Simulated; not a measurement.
# What is wrong with this input? (ZrS)

Someone meant to compute ZrS with PBE, plane waves and PAW and wrote this input.

```yaml
crystal:
  lattice:
    - [0.0, 2.625, 2.625]
    - [2.625, 0.0, 2.625]
    - [2.625, 2.625, 0.0]
  atoms:
    - { symbol: Zr, position: [0.0, 0.0, 0.0] }
    - { symbol: S, position: [0.5, 0.5, 0.5] }
basis:
  ecutwfc: 420
kpoints:
  mp_grid: { grid: [14, 14, 14] }
hamiltonian:
  xc: pbe
scf:
  occupations: { method: gaussian, width: 0.1 }
  n_extra_bands: 0
output:
  forces: true
  stress: true
  eigenvalues: true
```

Command:

```bash
dft run input.yaml --threads 1 --pin off --max-ram 2560MiB --backend cpu --events-out ev --progress --plain --runs-dir out
```

Output, shortened:

```text
Error: inconsistent input (scf.n_extra_bands, scf.occupations.method): n_bands = 9 leaves no empty band above the 9 bands per channel that the deck's 18 electrons occupy, and the occupations search for the Fermi level (a smearing at a finite width, or tetrahedra): a level found among occupied bands alone can fill a metal as an insulator …
```

Question: What is wrong, and how is it cured?

Answer: The fault is no empty bands beside a smearing. A smearing spreads electrons over states above the Fermi level, and these must be among the bands solved. The cure is more bands.

Mended input, as a difference:

```diff
 scf:
-  n_extra_bands: 0
```

Result of the mended run: a pressure of -1.62 GPa, no gap.

The mended run took 2.4 s on 1 thread of Intel(R) Xeon(R) 6975P-C (Granite Rapids), on a shared host, peak memory 0.39 GiB.